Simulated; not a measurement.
# TiNb (Cmmm): single point with PBEsol

Aim: the single point of TiNb with PBEsol.

Everything below comes from runs of the program. Logs are shortened: lines on timing, memory, paths and dates and some standing lists are left out, and cuts for length are marked.

## (1) The undisturbed crystal

It takes space group Cmmm (No. 65, orthorhombic). The conventional cell has a = 3.282 Å, b = 4.636 Å, c = 4.646 Å, α = 90.00°, β = 90.00°, γ = 90.00°. Nb (site symmetry mmm) has 4 Nb at 2.84 Å and 4 Ti at 2.84 Å as nearest neighbours. Ti (site symmetry mmm) is surrounded by 4 Ti at 2.84 Å and 4 Nb at 2.84 Å.

The cell comes from a database or a generator and needn't be the stable form of this composition.

## (2) Single point, PBEsol (strain_shear_xy = 0)

The input, input.yaml:

```yaml
crystal:
  lattice:
    - [1.64100443, -2.31804545, 0.0]
    - [1.64100443, 2.31804545, 0.0]
    - [0.0, 0.0, 4.64594597]
  atoms:
    - { symbol: Nb, position: [0.0, 0.0, 0.0] }
    - { symbol: Ti, position: [0.5, 0.5, 0.5] }
kpoints:
  mp_grid: { grid: [10, 10, 6] }
scf:
  occupations: { method: fermi_dirac, width: 0.05 }
hamiltonian:
  xc: pbesol
  pseudopotentials: { kind: all_electron, lapw: { basis_error: 0.001 } }
output:
  forces: true
  stress: true
  eigenvalues: true
```

Potentials or basis: all-electron LAPW, scalar-relativistic.

Launch:

```sh
$ dft run input.yaml --threads 1 --pin off --max-ram 3072MiB --backend cpu --events-out ev --progress --plain --runs-dir out
```

Output:

```text
Warning: RAYON_NUM_THREADS=1 ignored (pool sized by the plan → 1); use --threads N
LAPW: plane waves up to 7.726 Å⁻¹, error target 1.0e-3 eV per atom; small_component_spin mean_spin; Ti in spheres of 1.420 Å, 12 of its electrons in bands, Dirac shells []; Nb in spheres of 1.420 Å, 29 of its electrons in bands, Dirac shells [] (how accurate: hamiltonian.pseudopotentials.lapw.basis_error, Limitations)
Engine: dft, x86_64-unknown-linux-gnu
Pseudopotentials: kind: all_electron
Pseudopotential: Nb, LAPW, valence charge 29, lapw/all_electron/scalar/gaussian/Nb, Koelling and Harmon's equation, gaussian nucleus
Pseudopotential: Ti, LAPW, valence charge 12, lapw/all_electron/scalar/gaussian/Ti, Koelling and Harmon's equation, gaussian nucleus
Functional definition: PBEsol
  exchange = pbesol_x
  correlation = pbesol_c
Crystal: 2 atoms, lattice volume = 35.346 Å³
Basis set: ecut = 227.41240219256807 eV, 275 PW (Γ), exchange–correlation at level 2
Bands: 25, of which v1, the nominal top of the filled ones, is band 21 counted from 1 (20 counted from 0)
Symmetry: 8 space group operations
Space group: Cmmm (ITA 65), of the structure as read, at distance tolerance 3.3e-5 Å
k-points: 124 of 600
Non-local potential: Nb, projectors of the file, none
Non-local potential: Ti, projectors of the file, none
Initial density: superposition of atomic densities (chi_scale 0.1, normalization cell, long waves kept (reshape's long-wave potential 0.00 eV rms))
Initial wavefunctions: plane waves of lowest kinetic energy (no species holds an atomic orbital)
Functional: x = pbesol(κ = 0.804, μ = 0.12345679012345678), c = pbesol(β = 0.046)
iter 1 solved again at ethr=1.28e-2 eV; its pass at ethr=1.00e-1 eV (dr2=5.26e0 eV) is discarded
SCF iter   1: F=—  HF=-127097.583925 eV  |F-HF|=—  |Δ(HF+E_count)|=         —  Δρ=6.67e-2  dr2=5.26e0  ethr=1.28e-2  ⟨swp⟩=2.0  Hψ=19128  notcnv=0
preconditioner: auto → Kerker (q_TF=auto, 2.797 Å⁻¹)  [metal: Δε(μ)=0.004 eV  Ē_g=3.802 eV  σ=0.050 eV  W_gap=0.02  n_scr=18 (ndim 8)  ℏωp=18.7 eV  f_vac=0.000  D(μ)=3.86/eV (n_scr^D=42)]
SCF iter   2: F=—  HF=-127097.363260 eV  |F-HF|=—  |Δ(HF+E_count)|=   2.21e-1  Δρ=5.89e-2  dr2=4.68e0  ethr=1.28e-2  ⟨swp⟩=2.6  Hψ=9135  notcnv=0
iter 3 solved again at ethr=4.05e-4 eV; its pass at ethr=1.14e-2 eV (dr2=1.66e-1 eV) is discarded
SCF iter   3: F=—  HF=-127096.446027 eV  |F-HF|=—  |Δ(HF+E_count)|=   9.17e-1  Δρ=1.72e-2  dr2=1.66e-1  ethr=4.05e-4  ⟨swp⟩=2.0  Hψ=15642  notcnv=0
SCF iter   4: F=—  HF=-127096.397097 eV  |F-HF|=—  |Δ(HF+E_count)|=         —  Δρ=7.44e-3  dr2=2.04e-2  ethr=4.05e-4  ⟨swp⟩=2.0  Hψ=9956  notcnv=0
the basis was enlarged: its passes take 223.6 KiB over the memory plan, 1 of 1 planned eigensolver slots
SCF iter   5: F=—  HF=-127096.397512 eV  |F-HF|=—  |Δ(HF+E_count)|=   4.15e-4  Δρ=3.82e-3  dr2=9.56e-3  ethr=4.98e-5  ⟨swp⟩=2.0  Hψ=9576  notcnv=0
SCF iter   6: F=—  HF=-127096.396519 eV  |F-HF|=—  |Δ(HF+E_count)|=   9.93e-4  Δρ=8.80e-4  dr2=3.00e-4  ethr=2.33e-5  ⟨swp⟩=2.0  Hψ=9569  notcnv=0
SCF iter   7: F=—  HF=-127096.396612 eV  |F-HF|=—  |Δ(HF+E_count)|=   9.33e-5  Δρ=6.87e-4  dr2=6.47e-4  ethr=7.31e-7  ⟨swp⟩=2.0  Hψ=9579  notcnv=0
SCF iter   8: F=—  HF=-127096.396536 eV  |F-HF|=—  |Δ(HF+E_count)|=   7.56e-5  Δρ=7.50e-5  dr2=2.49e-6  ethr=7.31e-7  ⟨swp⟩=2.0  Hψ=9577  notcnv=0
SCF iter   9: F=—  HF=-127096.396536 eV  |F-HF|=—  |Δ(HF+E_count)|=   3.20e-7  Δρ=6.18e-5  dr2=5.37e-6  ethr=6.08e-9  ⟨swp⟩=2.6  Hψ=9676  notcnv=0
SCF iter  10: F=—  HF=-127096.396536 eV  |F-HF|=—  |Δ(HF+E_count)|=   4.04e-7  Δρ=4.06e-5  dr2=2.36e-6  ethr=6.08e-9  ⟨swp⟩=2.0  Hψ=9577  notcnv=0
SCF iter  11: F=—  HF=-127096.396535 eV  |F-HF|=—  |Δ(HF+E_count)|=   2.83e-7  Δρ=1.12e-5  dr2=1.77e-7  ethr=5.77e-9  ⟨swp⟩=2.0  Hψ=9577  notcnv=0
SCF iter  12: F=-127096.396535 eV  HF=-127096.396535 eV  |F-HF|=4.96e-9  |Δ(HF+E_count)|=   2.26e-8  Δρ=1.95e-6  dr2=4.23e-9  ethr=4.32e-10  ⟨swp⟩=2.0  Hψ=9577  notcnv=0
SCF 1 converged in 12 iterations: F = -127096.396535 eV  dr2 = 4.23e-9
SCF converged after 12 iterations
Free energy (F): -127096.396535 eV
Harris-Foulkes:  -127096.396535 eV  (|F-HF|=4.96e-9)
Internal energy: -127096.366845 eV  (E = F + TS)
E sigma→0 (E₀):  -127096.381690 eV
Entropy (-TS):   -0.029690 eV (-14.845 meV/atom)
Fermi energy:    16.682158 eV
--- Per-component energies (eV) ---
  E_band       = -3899.881677
  E_kinetic    = 130897.464083
  E_xc         = -4303.815229
  E_electrostatic = -253690.015700  (all electrons and nuclei)
  E_smearing   = -0.029690  (= −TS)
  E_closure    = 0.000000  (closes the sum)
  E_atoms      = -127078.359287  (free atoms, spherical and without spin; not in F)
  Σ components = -127096.396535   (vs F -127096.396535, Δ=0.00e0)
  Basis errors (estimates in eV, not in F): energy 1.7e-4 per atom: plane waves 1.3e-4 (6.8e-5 summed), levels above the bands 4.5e-24, relativity 1.2e-8, radial functions 4.3e-5, core shells 1.5e-7; eigenvalues (radial functions only) 1.5e-6; not estimated: angular momenta, meshes, grids; target (lapw.basis_error) 1.0e-3; muffin-tin radii Ti 1.420 Å, Nb 1.420 Å
--- Forces (eV/Å), atoms counted from 1 ---
  atom   1  Nb     0.00000000     0.00000000     0.00000000
  atom   2  Ti    -0.00000000     0.00000000     0.00000000
  max |Σ_I F_I| component: 9.86e-32 eV/Å
--- Stress (GPa, compression-positive) ---
       -6.400881       0.000000       0.000000
        0.000000      -5.668036       0.000000
        0.000000       0.000000      -5.459310
  P = ⅓ Tr σ = -5.8427 GPa (-58.427 kbar)
--- Band table (eV; the first three rows and the last of 124) ---
  k-point 0: bands = ["-325.4583", "-325.4471", "-325.4463", "-175.3178", "-175.3139", "-175.3050", "-175.3015", "-175.2932", "-39.5503", "-37.4310", "-15.9891", "-15.7116", "-15.6194", "-13.4831", "-13.0607", "-12.8496", "10.7349", "13.5022", "15.5029", "17.4102", "17.4168", "17.4306", "18.3675", "19.3902", "19.4631"]
  k-point 1: bands = ["-325.4583", "-325.4471", "-325.4463", "-175.3178", "-175.3139", "-175.3050", "-175.3015", "-175.2932", "-39.5495", "-37.4322", "-15.9683", "-15.7099", "-15.6194", "-13.5111", "-13.0635", "-12.8496", "10.9934", "13.5144", "15.5813", "17.3104", "17.3480", "17.6332", "17.8190", "19.3109", "19.4550"]
  k-point 2: bands = ["-325.4583", "-325.4471", "-325.4463", "-175.3178", "-175.3139", "-175.3050", "-175.3015", "-175.2932", "-39.5479", "-37.4346", "-15.9253", "-15.7065", "-15.6193", "-13.5687", "-13.0690", "-12.8495", "11.7014", "13.3640", "15.7784", "16.7858", "17.0317", "17.3183", "18.2533", "19.1171", "19.4402"]
  k-point 123: bands = ["-325.4583", "-325.4471", "-325.4463", "-175.3178", "-175.3139", "-175.3050", "-175.3015", "-175.2932", "-39.4382", "-37.2067", "-16.1703", "-15.9314", "-15.8004", "-14.0682", "-13.5705", "-13.3601", "13.7891", "14.6310", "15.1990", "15.8964", "17.5198", "17.8693", "18.3920", "18.6384", "20.6992"]
```

Wall time 61 s (1 thread of Intel Xeon at 2.50GHz (Skylake/Cascade Lake), shared host); peak memory 0.51 GiB.

Results:

```
Free energy            : -127096.3965 eV
Pressure               : -5.8 GPa
Band gap on the k mesh : none (metal or under the smearing width)
```
